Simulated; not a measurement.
# CdO: properties at the relaxed cell

This session takes CdO and sets out to fit an equation of state.

Method: DFT PBE, scalar-relativistic, plane waves, PAW.

2 further runs of the same task are left out: 2 set aside as unsound or not needed.

### Step 1. Starting point

Symmetry: P6_3mc, No. 186, hexagonal system. The conventional cell has a = 3.670 Å, b = 3.670 Å, c = 5.795 Å, α = 90.00°, β = 90.00°, γ = 120.00°. Cd (site symmetry 3m) is surrounded by 4 O at 2.22 to 2.24 Å. Around O (site symmetry 3m) lie 4 Cd at 2.22 to 2.24 Å.

As a file:

```
Cd O
1.0
     3.67035    0.00000    0.00000
    -1.83518    3.17862    0.00000
     0.00000    0.00000    5.79486
Cd O
2 2
Direct
  0.66667 0.33333 0.49936
  0.33333 0.66667 0.99936
  0.66667 0.33333 0.88554
  0.33333 0.66667 0.38554
```

It goes back to an entry of the Materials Project, which need not be the stable form.

This cell was relaxed beforehand with the same method: volume 16.90 Å³/atom, gap on the mesh none (metal).

### Step 2. Point at V/V0 = 0.97

input.yaml

```yaml
crystal:
  lattice:
    - [3.6332751612, 0.0, 0.0]
    - [-1.8166375806, 3.1465085885, 0.0]
    - [0.0, 0.0, 5.7363260513]
  atoms:
    - { symbol: Cd, position: [0.6666666667, 0.3333333333, 0.4993619063] }
    - { symbol: Cd, position: [0.3333333333, 0.6666666667, 0.9993619063] }
    - { symbol: O, position: [0.6666666667, 0.3333333333, 0.8855380937] }
    - { symbol: O, position: [0.3333333333, 0.6666666667, 0.3855380937] }
basis:
  ecutwfc: 420
kpoints:
  mp_grid: { grid: [15, 15, 8] }
hamiltonian:
  xc: pbe
scf:
  occupations: { method: gaussian, width: 0.1 }
output:
  forces: true
  stress: true
  eigenvalues: true
relax:
  adjacent_minimum: "off"
  f_tol: 0.01
  max_steps: 30
  cell: { stress_tol: 0.1, fix: [volume] }
```

Launch:

```
> dft run input.yaml --threads 1 --pin off --max-ram 2560MiB --backend cpu --events-out ev --progress --plain --runs-dir out
```

What it wrote:

```text
Warning: RAYON_NUM_THREADS=1 ignored (pool sized by the plan → 1); use --threads N
Engine: dft, aarch64-unknown-linux-gnu
Pseudopotentials: kind: paw
Pseudopotential: Cd, paw, valence charge 20, recommended cutoff 420 eV (normal), Cd.paw
Pseudopotential: O, paw, valence charge 6, recommended cutoff 420 eV (normal), O.paw
Functional definition: PBE
  parameter kappa = 0.804
  parameter beta = 0.06672455060314922
  exchange = pbe_x(kappa = kappa, mu = beta*pi^2/3)
  correlation = pbe_c(beta = beta)
Crystal: 4 atoms, lattice volume = 65.578 Å³
Basis set: ecut = 420 eV, 1255 PW (Γ), exchange–correlation on 50×50×80 points (8 copies of the dense FFT grid, shifted against one another)
Bands: 32, of which v1, the nominal top of the filled ones, is band 26 counted from 1 (25 counted from 0)
Symmetry: 12 space group operations
Space group: P63mc (ITA 186), of the structure as read, at distance tolerance 4.0e-5 Å
k-points: 135 of 1800 (time reversal used)
Non-local potential: Cd, projectors of the file, l = 0: 3, l = 1: 2, l = 2: 2, l = 3: 1
Non-local potential: O, projectors of the file, l = 0: 2, l = 1: 2, l = 2: 1
PAW form: soft (Blöchl's): semilocal exchange-correlation on the pseudo side does not see the compensation charge
PAW one-centre angular grid: Cd, 590 points (default); XC on 64 Gauss nodes
PAW one-centre angular grid: O, 110 points (default); XC on 64 Gauss nodes
Initial density: superposition of atomic densities (neutral atoms: chi_scale 0, normalization atom), corrected by the library's trained network
Initial wavefunctions: pseudopotential atomic-orbital guess
Functional: x = pbe(κ = 0.804, μ = 0.2195149727645171), c = pbe(β = 0.06672455060314922)
SCF iter   1: F=—  HF=-17642.850321 eV  |F-HF|=—  |Δ(HF+E_count)|=         —  Δρ=1.00e-3  dr2=2.68e-4  ethr=1.77e-3  ⟨swp⟩=5.3  Hψ=15812  notcnv=0  defer=13
preconditioner: auto → Resta (q_TF=auto, 2.625 Å⁻¹)  ε∞=5.3  [insulator: Δε(μ)=0.412 eV  Ē_g=13.321 eV  σ=0.100 eV  W_gap=0.91  n_scr=22 (ndim 8)  ℏωp=27.5 eV  f_vac=0.127  D(μ)=0.04/eV (n_scr^D=0)  ε∞_Penn≈5.3]
SCF iter   2: F=—  HF=-17642.852360 eV  |F-HF|=—  |Δ(HF+E_count)|=   2.04e-3  Δρ=5.39e-4  dr2=1.19e-4  ethr=5.16e-7  ⟨swp⟩=2.9  Hψ=9617  notcnv=0  defer=13
SCF iter   3: F=—  HF=-17642.852455 eV  |F-HF|=—  |Δ(HF+E_count)|=   9.45e-5  Δρ=2.67e-4  dr2=2.35e-5  ethr=2.28e-7  ⟨swp⟩=2.0  Hψ=6492  notcnv=0  defer=13
SCF iter   4: F=—  HF=-17642.852383 eV  |F-HF|=—  |Δ(HF+E_count)|=   7.21e-5  Δρ=9.78e-5  dr2=5.01e-6  ethr=4.52e-8  ⟨swp⟩=2.0  Hψ=6462  notcnv=0  defer=13
SCF iter   5: F=—  HF=-17642.852385 eV  |F-HF|=—  |Δ(HF+E_count)|=   1.80e-6  Δρ=2.05e-5  dr2=3.12e-7  ethr=9.64e-9  ⟨swp⟩=2.0  Hψ=5175  notcnv=0  defer=13
SCF iter   6: F=-17642.852385 eV  HF=-17642.852385 eV  |F-HF|=9.15e-9  |Δ(HF+E_count)|=   3.24e-7  Δρ=9.99e-6  dr2=4.78e-8  ethr=1.92e-10  ⟨swp⟩=7.2  Hψ=17848  notcnv=0
SCF 1 converged in 6 iterations: F = -17642.852385 eV  dr2 = 4.78e-8
relax step   1: F+E_penalty+E_count = -17642.85238498 eV  Δ(F+E_penalty+E_count) = +0.000e0 eV  max|allowed force component| = 1.029e-2 eV/Å  Δτ_max = 0.0000 Å  P = +3.033 GPa  Ω = 65.578 Å³  fix = [volume]  reactions: volume +3.033 GPa  (6 SCF iters, dr2 threshold 1.00e-7 eV, accepted)
Initial density: handed on by an earlier stage of this run
Initial wavefunctions: those handed on with the density
iter 1 solved again at ethr=7.80e-8 eV; its pass at ethr=3.10e-3 eV (dr2=4.06e-5 eV) is discarded
SCF iter   1: F=—  HF=-17642.852689 eV  |F-HF|=—  |Δ(HF+E_count)|=         —  Δρ=3.45e-4  dr2=3.76e-5  ethr=7.80e-8  ⟨swp⟩=2.1  Hψ=18996  notcnv=0
preconditioner: auto → Resta (q_TF=auto, 2.625 Å⁻¹)  ε∞=5.3  [insulator: Δε(μ)=0.412 eV  Ē_g=13.318 eV  σ=0.100 eV  W_gap=0.90  n_scr=22 (ndim 8)  ℏωp=27.5 eV  f_vac=0.126  D(μ)=0.04/eV (n_scr^D=0)  ε∞_Penn≈5.3]
SCF iter   2: F=—  HF=-17642.852566 eV  |F-HF|=—  |Δ(HF+E_count)|=   1.24e-4  Δρ=1.73e-4  dr2=9.06e-6  ethr=7.23e-8  ⟨swp⟩=2.5  Hψ=6602  notcnv=0
SCF iter   3: F=—  HF=-17642.852565 eV  |F-HF|=—  |Δ(HF+E_count)|=   1.09e-6  Δρ=2.88e-5  dr2=4.11e-7  ethr=1.74e-8  ⟨swp⟩=2.0  Hψ=6039  notcnv=0
SCF iter   4: F=—  HF=-17642.852565 eV  |F-HF|=—  |Δ(HF+E_count)|=   1.40e-7  Δρ=1.95e-5  dr2=2.21e-7  ethr=7.91e-10  ⟨swp⟩=2.0  Hψ=6751  notcnv=0
SCF iter   5: F=-17642.852565 eV  HF=-17642.852565 eV  |F-HF|=3.70e-9  |Δ(HF+E_count)|=   1.22e-8  Δρ=4.32e-6  dr2=1.20e-8  ethr=8.00e-11  ⟨swp⟩=2.4  Hψ=15196  notcnv=0
SCF 2 converged in 5 iterations: F = -17642.852565 eV  dr2 = 1.20e-8
relax step   2: F+E_penalty+E_count = -17642.85256473 eV  Δ(F+E_penalty+E_count) = -1.798e-4 eV  max|allowed force component| = 1.470e-2 eV/Å  Δτ_max = 0.0019 Å  P = +3.014 GPa  Ω = 65.578 Å³  fix = [volume]  reactions: volume +3.014 GPa  (5 SCF iters, dr2 threshold 4.16e-8 eV, accepted)
Basis set: ecut = 420 eV, 1267 PW (Γ), exchange–correlation on 50×50×80 points (8 copies of the dense FFT grid, shifted against one another)
iter 1 solved again at ethr=5.90e-7 eV; its pass at ethr=3.10e-3 eV (dr2=3.07e-4 eV) is discarded
SCF iter   1: F=—  HF=-17642.852993 eV  |F-HF|=—  |Δ(HF+E_count)|=         —  Δρ=9.90e-4  dr2=3.07e-4  ethr=5.90e-7  ⟨swp⟩=2.1  Hψ=19609  notcnv=0
preconditioner: auto → Resta (q_TF=auto, 2.625 Å⁻¹)  ε∞=5.3  [insulator: Δε(μ)=0.413 eV  Ē_g=13.315 eV  σ=0.100 eV  W_gap=0.90  n_scr=22 (ndim 8)  ℏωp=27.5 eV  f_vac=0.126  D(μ)=0.04/eV (n_scr^D=0)  ε∞_Penn≈5.3]
SCF iter   2: F=—  HF=-17642.852927 eV  |F-HF|=—  |Δ(HF+E_count)|=   6.60e-5  Δρ=4.96e-4  dr2=7.34e-5  ethr=5.90e-7  ⟨swp⟩=2.0  Hψ=6417  notcnv=0
SCF iter   3: F=—  HF=-17642.852815 eV  |F-HF|=—  |Δ(HF+E_count)|=   1.12e-4  Δρ=8.96e-5  dr2=3.80e-6  ethr=1.41e-7  ⟨swp⟩=2.0  Hψ=6353  notcnv=0
SCF iter   4: F=—  HF=-17642.852807 eV  |F-HF|=—  |Δ(HF+E_count)|=   7.94e-6  Δρ=5.61e-5  dr2=1.81e-6  ethr=7.31e-9  ⟨swp⟩=2.0  Hψ=6751  notcnv=0
SCF iter   5: F=—  HF=-17642.852807 eV  |F-HF|=—  |Δ(HF+E_count)|=   2.97e-8  Δρ=1.10e-5  dr2=7.59e-8  ethr=3.48e-9  ⟨swp⟩=2.0  Hψ=6410  notcnv=0
SCF iter   6: F=-17642.852807 eV  HF=-17642.852807 eV  |F-HF|=3.74e-9  |Δ(HF+E_count)|=   6.40e-8  Δρ=2.28e-6  dr2=3.03e-9  ethr=2.60e-11  ⟨swp⟩=4.0  Hψ=14081  notcnv=0
SCF 3 converged in 6 iterations: F = -17642.852807 eV  dr2 = 3.03e-9
relax step   3: F+E_penalty+E_count = -17642.85280712 eV  Δ(F+E_penalty+E_count) = -2.424e-4 eV  max|allowed force component| = 1.576e-2 eV/Å  Δτ_max = 0.0056 Å  P = +2.957 GPa  Ω = 65.578 Å³  fix = [volume]  reactions: volume +2.957 GPa  (6 SCF iters, dr2 threshold 1.35e-8 eV, accepted)
iter 1 solved again at ethr=2.48e-7 eV; its pass at ethr=3.10e-3 eV (dr2=1.29e-4 eV) is discarded
SCF iter   1: F=—  HF=-17642.852997 eV  |F-HF|=—  |Δ(HF+E_count)|=         —  Δρ=6.97e-4  dr2=1.44e-4  ethr=2.48e-7  ⟨swp⟩=2.1  Hψ=19216  notcnv=0
preconditioner: auto → Resta (q_TF=auto, 2.625 Å⁻¹)  ε∞=5.3  [insulator: Δε(μ)=0.411 eV  Ē_g=13.313 eV  σ=0.100 eV  W_gap=0.90  n_scr=22 (ndim 8)  ℏωp=27.5 eV  f_vac=0.126  D(μ)=0.04/eV (n_scr^D=0)  ε∞_Penn≈5.3]
SCF iter   2: F=—  HF=-17642.852959 eV  |F-HF|=—  |Δ(HF+E_count)|=   3.85e-5  Δρ=3.35e-4  dr2=3.13e-5  ethr=2.48e-7  ⟨swp⟩=2.5  Hψ=6551  notcnv=0
SCF iter   3: F=—  HF=-17642.852849 eV  |F-HF|=—  |Δ(HF+E_count)|=   1.10e-4  Δρ=5.20e-5  dr2=1.01e-6  ethr=6.02e-8  ⟨swp⟩=2.0  Hψ=6492  notcnv=0
SCF iter   4: F=—  HF=-17642.852857 eV  |F-HF|=—  |Δ(HF+E_count)|=   8.08e-6  Δρ=3.87e-5  dr2=8.21e-7  ethr=1.94e-9  ⟨swp⟩=2.0  Hψ=6751  notcnv=0
SCF iter   5: F=—  HF=-17642.852857 eV  |F-HF|=—  |Δ(HF+E_count)|=   1.45e-7  Δρ=7.69e-6  dr2=3.98e-8  ethr=1.58e-9  ⟨swp⟩=2.0  Hψ=6734  notcnv=0
SCF iter   6: F=-17642.852857 eV  HF=-17642.852857 eV  |F-HF|=1.66e-9  |Δ(HF+E_count)|=   2.94e-8  Δρ=2.17e-6  dr2=2.57e-9  ethr=5.52e-11  ⟨swp⟩=4.0  Hψ=13255  notcnv=0
SCF 4 converged in 6 iterations: F = -17642.852857 eV  dr2 = 2.57e-9
relax step   4: F+E_penalty+E_count = -17642.85285680 eV  Δ(F+E_penalty+E_count) = -4.967e-5 eV  max|allowed force component| = 8.213e-3 eV/Å  Δτ_max = 0.0040 Å  P = +2.930 GPa  Ω = 65.578 Å³  energy of the carried Pulay correction = +5.652e-17 eV  fix = [volume]  reactions: volume +2.930 GPa  (6 SCF iters, dr2 threshold 2.87e-8 eV, accepted)
Initial wavefunctions: pseudopotential atomic-orbital guess (no wavefunctions were taken with the density)
iter 1 solved again at ethr=1.09e-7 eV; its pass at ethr=3.10e-3 eV (dr2=5.66e-5 eV) is discarded
SCF iter   1: F=—  HF=-17642.853018 eV  |F-HF|=—  |Δ(HF+E_count)|=         —  Δρ=6.05e-5  dr2=2.13e-7  ethr=1.09e-7  ⟨swp⟩=3.0  Hψ=25490  notcnv=0
preconditioner: auto → Resta (q_TF=auto, 2.625 Å⁻¹)  ε∞=5.3  [insulator: Δε(μ)=0.412 eV  Ē_g=13.313 eV  σ=0.100 eV  W_gap=0.90  n_scr=22 (ndim 8)  ℏωp=27.5 eV  f_vac=0.126  D(μ)=0.04/eV (n_scr^D=0)  ε∞_Penn≈5.3]
SCF iter   2: F=—  HF=-17642.852947 eV  |F-HF|=—  |Δ(HF+E_count)|=   7.13e-5  Δρ=3.10e-5  dr2=5.91e-8  ethr=4.09e-10  ⟨swp⟩=2.0  Hψ=7561  notcnv=0
SCF iter   3: F=—  HF=-17642.852953 eV  |F-HF|=—  |Δ(HF+E_count)|=   6.22e-6  Δρ=7.87e-6  dr2=2.20e-8  ethr=1.14e-10  ⟨swp⟩=2.0  Hψ=6751  notcnv=0
SCF iter   4: F=—  HF=-17642.852953 eV  |F-HF|=—  |Δ(HF+E_count)|=   1.18e-7  Δρ=1.21e-6  dr2=3.93e-10  ethr=4.23e-11  ⟨swp⟩=2.0  Hψ=6751  notcnv=0
SCF iter   5: F=-17642.852953 eV  HF=-17642.852953 eV  |F-HF|=3.17e-10  |Δ(HF+E_count)|=  8.08e-10  Δρ=5.29e-7  dr2=1.32e-10  ethr=1.00e-12  ⟨swp⟩=4.1  Hψ=12926  notcnv=0
SCF 5 converged in 5 iterations: F = -17642.852953 eV  dr2 = 1.32e-10
relax step   5: F+E_penalty+E_count = -17642.85295329 eV  Δ(F+E_penalty+E_count) = -9.650e-5 eV  max|allowed force component| = 8.350e-3 eV/Å  Δτ_max = 0.0000 Å  P = +2.931 GPa  Ω = 65.578 Å³  fix = [volume]  reactions: volume +2.931 GPa  stress off target by 1.13e-1 GPa on what of the cell is left free  SCF on the basis re-selected at this cell (its energy is not comparable with the rows above)  (5 SCF iters)
basis re-selected at this cell: Δ(F+E_penalty+E_count) = -9.650e-5 eV, ΔP = +0.001 GPa vs the last step (what re-selecting the basis moved, of the pressure what is left beyond the Pulay correction that the steps carried, after the strain that the cell walked since its last selection, with what the two solves' SCF thresholds leave and, on support functions, any second-order correction that the steps lacked; it is no measure of the basis error at this ecutwfc). This SCF's stress stands 1.13e-1 GPa from its target on what of the cell is left free (relax.cell.stress_tol is 1.00e-1 GPa) and its largest allowed force component is 8.35e-3 eV/Å (relax.f_tol is 1.00e-2 eV/Å): not within both, so this SCF does not close the relaxation
iter 1 solved again at ethr=2.27e-8 eV; its pass at ethr=3.10e-3 eV (dr2=1.18e-5 eV) is discarded
SCF iter   1: F=—  HF=-17642.853083 eV  |F-HF|=—  |Δ(HF+E_count)|=         —  Δρ=1.58e-4  dr2=8.10e-6  ethr=2.27e-8  ⟨swp⟩=2.1  Hψ=18902  notcnv=0
preconditioner: auto → Resta (q_TF=auto, 2.625 Å⁻¹)  ε∞=5.3  [insulator: Δε(μ)=0.413 eV  Ē_g=13.313 eV  σ=0.100 eV  W_gap=0.90  n_scr=22 (ndim 8)  ℏωp=27.5 eV  f_vac=0.126  D(μ)=0.04/eV (n_scr^D=0)  ε∞_Penn≈5.3]
SCF iter   2: F=—  HF=-17642.852981 eV  |F-HF|=—  |Δ(HF+E_count)|=   1.01e-4  Δρ=8.20e-5  dr2=2.09e-6  ethr=1.56e-8  ⟨swp⟩=2.0  Hψ=6258  notcnv=0
SCF iter   3: F=—  HF=-17642.852981 eV  |F-HF|=—  |Δ(HF+E_count)|=   1.05e-7  Δρ=1.47e-5  dr2=1.16e-7  ethr=4.02e-9  ⟨swp⟩=2.0  Hψ=6024  notcnv=0
SCF iter   4: F=—  HF=-17642.852981 eV  |F-HF|=—  |Δ(HF+E_count)|=   3.56e-8  Δρ=9.40e-6  dr2=5.18e-8  ethr=6.17e-11  ⟨swp⟩=4.3  Hψ=13447  notcnv=0
SCF iter   5: F=-17642.852981 eV  HF=-17642.852981 eV  |F-HF|=1.71e-10  |Δ(HF+E_count)|=   1.38e-9  Δρ=2.51e-6  dr2=3.81e-9  ethr=6.17e-11  ⟨swp⟩=4.0  Hψ=11627  notcnv=0
SCF 6 converged in 5 iterations: F = -17642.852981 eV  dr2 = 3.81e-9
relax step   6: F+E_penalty+E_count = -17642.85298137 eV  Δ(F+E_penalty+E_count) = -2.807e-5 eV  max|allowed force component| = 1.040e-4 eV/Å  Δτ_max = 0.0008 Å  P = +2.916 GPa  Ω = 65.578 Å³  energy of the carried Pulay correction = -1.435e-6 eV  fix = [volume]  reactions: volume +2.916 GPa  (5 SCF iters, dr2 threshold 3.21e-8 eV, accepted)
iter 1 solved again at ethr=1.07e-7 eV; its pass at ethr=3.10e-3 eV (dr2=5.56e-5 eV) is discarded
SCF iter   1: F=—  HF=-17642.853087 eV  |F-HF|=—  |Δ(HF+E_count)|=         —  Δρ=1.08e-5  dr2=1.70e-8  ethr=1.07e-7  ⟨swp⟩=3.0  Hψ=25511  notcnv=0
eigensolver tolerance schedule: the retry pair's looser diagonalisation over-reported the residual by 3258.54 of it (diagonalisation noise at 0.13 of the residual, at the tolerance the schedule requests for it); recorded, not acted on — ethr = c·dr2/N_el stays at c = 1.0e-1
preconditioner: auto → Resta (q_TF=auto, 2.625 Å⁻¹)  ε∞=5.3  [insulator: Δε(μ)=0.414 eV  Ē_g=13.313 eV  σ=0.100 eV  W_gap=0.90  n_scr=22 (ndim 8)  ℏωp=27.5 eV  f_vac=0.126  D(μ)=0.04/eV (n_scr^D=0)  ε∞_Penn≈5.3]
SCF iter   2: F=—  HF=-17642.852995 eV  |F-HF|=—  |Δ(HF+E_count)|=   9.22e-5  Δρ=5.61e-6  dr2=6.50e-9  ethr=3.28e-11  ⟨swp⟩=3.0  Hψ=9504  notcnv=0
SCF iter   3: F=—  HF=-17642.852995 eV  |F-HF|=—  |Δ(HF+E_count)|=   6.39e-9  Δρ=3.14e-6  dr2=1.48e-9  ethr=1.25e-11  ⟨swp⟩=2.0  Hψ=4954  notcnv=0
SCF iter   4: F=—  HF=-17642.852995 eV  |F-HF|=—  |Δ(HF+E_count)|=   4.29e-9  Δρ=1.15e-6  dr2=4.89e-10  ethr=2.85e-12  ⟨swp⟩=2.0  Hψ=6743  notcnv=0
SCF iter   5: F=-17642.852995 eV  HF=-17642.852995 eV  |F-HF|=4.37e-11  |Δ(HF+E_count)|=  4.58e-10  Δρ=2.31e-7  dr2=3.44e-11  ethr=1.00e-12  ⟨swp⟩=2.0  Hψ=15140  notcnv=0
SCF 7 converged in 5 iterations: F = -17642.852995 eV  dr2 = 3.44e-11
relax step   7: F+E_penalty+E_count = -17642.85299467 eV  Δ(F+E_penalty+E_count) = -1.330e-5 eV  max|allowed force component| = 1.235e-4 eV/Å  Δτ_max = 0.0000 Å  P = +2.916 GPa  Ω = 65.578 Å³  fix = [volume]  reactions: volume +2.916 GPa  stress off target by 8.45e-3 GPa on what of the cell is left free  SCF on the basis re-selected at this cell (its energy is not comparable with the rows above)  (5 SCF iters)
basis re-selected at this cell: Δ(F+E_penalty+E_count) = -1.330e-5 eV, ΔP = -0.000 GPa vs the last step (what re-selecting the basis moved, of the pressure what is left beyond the Pulay correction that the steps carried, after the strain that the cell walked since its last selection, with what the two solves' SCF thresholds leave and, on support functions, any second-order correction that the steps lacked; it is no measure of the basis error at this ecutwfc). This SCF's stress stands 8.45e-3 GPa from its target on what of the cell is left free (relax.cell.stress_tol is 1.00e-1 GPa) and its largest allowed force component is 1.24e-4 eV/Å (relax.f_tol is 1.00e-2 eV/Å): within both
SCF converged after 5 iterations
Free energy (F): -17642.852995 eV
Harris-Foulkes:  -17642.852995 eV  (|F-HF|=4.37e-11)
Internal energy: -17642.852819 eV  (E = F + TS)
E sigma→0 (E₀):  -17642.852907 eV
Entropy (-TS):   -0.000176 eV (-0.044 meV/atom)
Fermi energy:    8.879681 eV
--- Per-component energies (eV) ---
  E_band       = -892.762290
  E_kinetic    = 1358.027909
  E_local      = -7325.902519  (includes V_loc(G=0)·N_el)
  E_nonlocal   = 166.826125
  E_hartree    = 3346.737210
  E_xc         = -499.523294
  E_vxc        = -629.518274  (∫ρ·V_xc dr)
  E_paw        = -8485.134638  (= ΣΔE_a)
  E_vpaw       = -1155.674590  (= ΣTr[D̂ρ^β])
  E_aug_tail   = 0.004796  (compensation charges beyond the density's cutoff)
  E_ewald      = -6203.888408
  E_smearing   = -0.000176  (= −TS)
  E_closure    = -0.000000  (closes the sum)
  Σ components = -17642.852995   (vs F -17642.852995, Δ=0.00e0)
--- Forces (eV/Å), atoms counted from 1 ---
  atom   1  Cd    -0.00000000     0.00000000     0.00012814
  atom   2  Cd     0.00000000    -0.00000000     0.00012814
  atom   3  O      0.00000000    -0.00000000    -0.00011888
  atom   4  O     -0.00000000     0.00000000    -0.00011888
  max |Σ_I F_I| component: 1.85e-5 eV/Å
--- Stress (GPa, compression-positive) ---
        2.920007      -0.000000      -0.000000
       -0.000000       2.920007       0.000000
       -0.000000       0.000000       2.907330
  P = ⅓ Tr σ = 2.9158 GPa (29.158 kbar)
--- Band table (eV; the first three rows and the last of 135) ---
  k-point 0: bands = ["-91.3497", "-91.3494", "-52.4592", "-52.4524", "-52.4377", "-52.4377", "-52.4364", "-52.4364", "-8.0532", "-7.7598", "1.8026", "1.8026", "1.9179", "1.9593", "1.9593", "2.5586", "2.5586", "2.8166", "2.8166", "2.9946", "4.8778", "8.1540", "8.1540", "8.5746", "8.6963", "8.7875", "8.7875", "12.8287", "15.5293", "20.4443", "20.4443", "21.2053"]
  k-point 1: bands = ["-91.3497", "-91.3494", "-52.4590", "-52.4527", "-52.4377", "-52.4377", "-52.4365", "-52.4365", "-8.0410", "-7.7697", "1.8041", "1.8041", "1.9202", "1.9489", "1.9489", "2.5728", "2.5728", "2.8112", "2.8112", "2.8551", "5.0813", "8.1193", "8.1787", "8.1787", "8.7642", "8.7642", "9.2012", "12.6768", "15.6989", "20.4329", "20.4329", "21.1201"]
  k-point 2: bands = ["-91.3497", "-91.3494", "-52.4582", "-52.4535", "-52.4375", "-52.4375", "-52.4366", "-52.4366", "-8.0065", "-7.7986", "1.8105", "1.8105", "1.9214", "1.9214", "1.9364", "2.5720", "2.6111", "2.6111", "2.7937", "2.7937", "5.5486", "7.6377", "8.2491", "8.2491", "8.6973", "8.6973", "9.8142", "12.2823", "16.1624", "20.1334", "20.4176", "20.4176"]
  k-point 134: bands = ["-91.3494", "-91.3494", "-52.4557", "-52.4557", "-52.4396", "-52.4396", "-52.4394", "-52.4394", "-7.7072", "-7.7072", "2.0822", "2.0822", "2.2106", "2.2106", "2.5839", "2.5839", "2.6196", "2.6196", "3.1985", "3.1985", "5.4131", "5.4131", "6.5598", "6.5598", "7.8870", "7.8870", "15.4248", "15.4248", "15.8658", "15.8658", "15.9062", "15.9062"]
--- Relaxed structure (5 steps of the walk, 5 accepted, 2 SCFs on fresh bases) ---
  F+E_penalty+E_count = -17642.85299467 eV   max|allowed force component| = 1.235e-4 eV/Å   (the final SCF, on the basis selected at the relaxed cell)
  cell:  # Å, volume = 65.5784 Å³
    - [3.648052050176528, -5.446426342364672e-19, -1.9954902148770727e-33]
    - [-1.824026025088264, 3.1593057497807773, 1.962864551084201e-34]
    - [-3.150541039947667e-33, -1.46112048229457e-33, 5.689948764761588]
  atoms:
    - { symbol: Cd, position: [0.6666666666666667, 0.33333333333333337, 0.4972196302595947] }
    - { symbol: Cd, position: [0.33333333333333337, 0.6666666666666667, 0.9972196302595948] }
    - { symbol: O, position: [0.6666666666666667, 0.33333333333333337, 0.8876803697404053] }
    - { symbol: O, position: [0.33333333333333337, 0.6666666666666667, 0.38768036974040526] }
```

Run time: 4.7 min. Hardware: 1 thread of Arm Neoverse N1, shared host; peak memory 0.48 GiB.

Step by step:

```
step  E - E(step 1) (eV/cell)  largest force component (eV/Å)  pressure (GPa)  volume (Å³)
   1                   0.0000                          0.0103            3.03        65.58
   2                  -0.0002                          0.0147            3.01        65.58
   3                  -0.0004                          0.0158            2.96        65.58
   4                  -0.0005                          0.0082            2.93        65.58
   5                  -0.0006                          0.0083            2.93        65.58
   6                  -0.0006                          0.0001            2.92        65.58
   7                  -0.0006                          0.0001            2.92        65.58
```

Step 1 is the start. Steps 5, 7 each repeat the geometry before them on a plane-wave basis chosen anew, so the energy can jump there without any move.

|  | before | after | change |
| --- | --- | --- | --- |
| a (Å) | 3.633 | 3.648 | +0.4 % |
| b (Å) | 3.633 | 3.648 | +0.4 % |
| c (Å) | 5.736 | 5.690 | -0.8 % |
| volume (Å³/atom) | 16.39 | 16.39 | 0.0 % |
| shortest distance (Å) | 2.197 | 2.196 | 0.0 % |
| space group (0.01 Å) | P6_3mc | P6_3mc | same |

The run keeps the 12 symmetry operations of the start, so it could not have lowered the symmetry.

### Step 3. Point at V/V0 = 1.03

input.yaml: that of step 2 with these lines changed.

```diff
@@ -2,5 +2,5 @@
   lattice:
-    - [3.6332751612, 0.0, 0.0]
-    - [-1.8166375806, 3.1465085885, 0.0]
-    - [0.0, 0.0, 5.7363260513]
+    - [3.7066944403, 0.0, 0.0]
+    - [-1.8533472202, 3.2100915493, 0.0]
+    - [0.0, 0.0, 5.8522426567]
   atoms:
```

Launch:

```
> dft run input.yaml --threads 1 --pin off --max-ram 2560MiB --backend cpu --events-out ev --progress --plain --runs-dir out
```

What it wrote, shortened:

```text
[...]
relax step   4: F+E_penalty+E_count = -17642.85479656 eV  Δ(F+E_penalty+E_count) = -8.101e-5 eV  max|allowed force component| = 6.809e-3 eV/Å  Δτ_max = 0.0000 Å  P = -2.521 GPa  Ω = 69.635 Å³  fix = [volume]  reactions: volume -2.521 GPa  stress off target by 3.17e-2 GPa on what of the [...]
SCF converged after 5 iterations
Free energy (F): -17642.854797 eV
[...]
E sigma→0 (E₀):  -17642.854704 eV
[...]
    - [-1.8498384341268312, 3.2040141536437, -1.9752828453156877e-35]
    - [2.2830007535775407e-35, -2.2830007535775407e-35, 5.8744648590950375]
  atoms:
    - { symbol: Cd, position: [0.6666666666666666, 0.33333333333333326, 0.5001855063848402] }
    - { symbol: Cd, position: [0.33333333333333326, 0.6666666666666664, 1.0001855063848402] }
    - { symbol: O, position: [0.6666666666666666, 0.33333333333333326, 0.8847144936151599] }
    - { symbol: O, position: [0.33333333333333326, 0.6666666666666664, 0.38471449361515975] }
```

It took 2.8 min on 1 thread of Arm Neoverse N1, shared host; peak memory 0.49 GiB.

(Continued in part 2 of 4.)
